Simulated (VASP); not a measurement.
Here is a VASP 6.6.1 calculation.

INCAR

```
SYSTEM = NbRu
  PREC = Accurate
  ENCUT = 900
  EDIFF = 1E-8
  ISMEAR = -1
  SIGMA = 0.05
  LREAL = .False.
  LASPH = .True.
  NELM = 100
  ALGO = Normal
  ISIF = 2
  LWAVE = .False.
  LCHARG = .False.
  GGA = PE
  ADDGRID = .False.
```

The input KPOINTS:

```
Automatic mesh
0
Gamma
  19 19 17
  0 0 0
```

POSCAR

```
NbRu
1.0
    3.0000000000      0.0000000000      0.0000000000
    0.0000000000      3.0000000000      0.0000000000
    0.0000000000      0.0000000000      3.3800000000
Ru Nb
1 1
Direct
    0.5000000000      0.5000000000      0.5000000000
    0.0000000000      0.0000000000      0.0000000000
```

Potentials or basis: VASP PAW PBE potentials, release 64 (Ru, Nb_pv).

The run is started by

```console
$ cat potpaw_PBE.64/Ru/POTCAR potpaw_PBE.64/Nb_pv/POTCAR > POTCAR
$ mpirun -np 1 vasp_std > vasp.out
```

Q: Predict the band gap on the k mesh.

A: None (metal or under the smearing width).

Q: Estimate the pressure.

A: 15.0 GPa.

Stress tensor (GPa, compression positive):
```
15.38  0.00  0.00
 0.00 15.38  0.00
 0.00  0.00 14.14
```

Run time: the PBE single point behind this (2 atoms in its input) took 8.3 min of wall time on one MPI rank of Intel Xeon Platinum 8488C (Sapphire Rapids). The host was shared with other jobs.
